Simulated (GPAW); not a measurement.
Input of a GPAW 26.7.0 run:

Contents of run.py:

```python
from ase import Atoms
from ase.calculators.mixing import SumCalculator
from ase.filters import FrechetCellFilter
from ase.io import write
from ase.optimize import LBFGS
from dftd3.ase import DFTD3
from gpaw import GPAW, PW

atoms = Atoms(['Se', 'Se', 'Ti'],
              cell=[[3.536, 0.0, 0.0],
                    [-1.768, 3.0622658278, 0.0],
                    [0.0, 0.0, 6.004]],
              scaled_positions=[[0.6666666667, 0.3333333333, 0.7448],
                                [0.3333333333, 0.6666666667, 0.2552],
                                [0.0, 0.0, 0.0]],
              pbc=True)

calc = GPAW(mode=PW(600),
            xc='RPBE',
            kpts={'size': (6, 6, 3), 'gamma': True},
            occupations={'name': 'fermi-dirac', 'width': 0.05},
            nbands=24,
            convergence={'density': 1e-05, 'energy': 1e-05},
            maxiter=150,
            txt='gpaw.txt')
atoms.calc = SumCalculator([calc, DFTD3(method='rpbe', damping='d3zero')])
opt = LBFGS(FrechetCellFilter(atoms), trajectory='relax.traj', logfile='-')
done = opt.run(fmax=0.05, steps=40)
calc.write('gs.gpw')
write('result.traj', atoms)
print('Converged:', done)
print('Cell:', atoms.cell.cellpar().round(4))
print('Volume:', round(atoms.get_volume(), 4))
print(atoms.get_scaled_positions().round(5))
```

Potentials or basis: the program's PAW data sets (release 1.2.1) made for this functional, pw.

Run with:

```console
$ OMP_NUM_THREADS=1 python run.py
```

**Question.** Predict the relaxed cell.

**Answer.** a = 3.547 Å, b = 3.547 Å, c = 6.033 Å, α = 90.00°, β = 90.00°, γ = 120.00°.

**Question.** Predict the space group after relaxing (to 0.05 Å).

**Answer.** P-3m1 (No. 164).

**Question.** Predict the band gap on the k mesh.

**Answer.** None (metal or under the smearing width).

Stress tensor (GPa, compression positive):
```
0.10 0.00 0.00
0.00 0.10 0.00
0.00 0.00 0.29
```

Caveat: the real-space grid changes only in steps as the cell moves. Zero-point motion and thermal expansion aren't in these numbers.

Time and hardware: the RPBE+D3 cell relaxation behind this (3 atoms in its input) took 17 s (wall time) on one thread of AMD EPYC 9R45 (Zen 5). The host was shared with other jobs, which can slow a run.
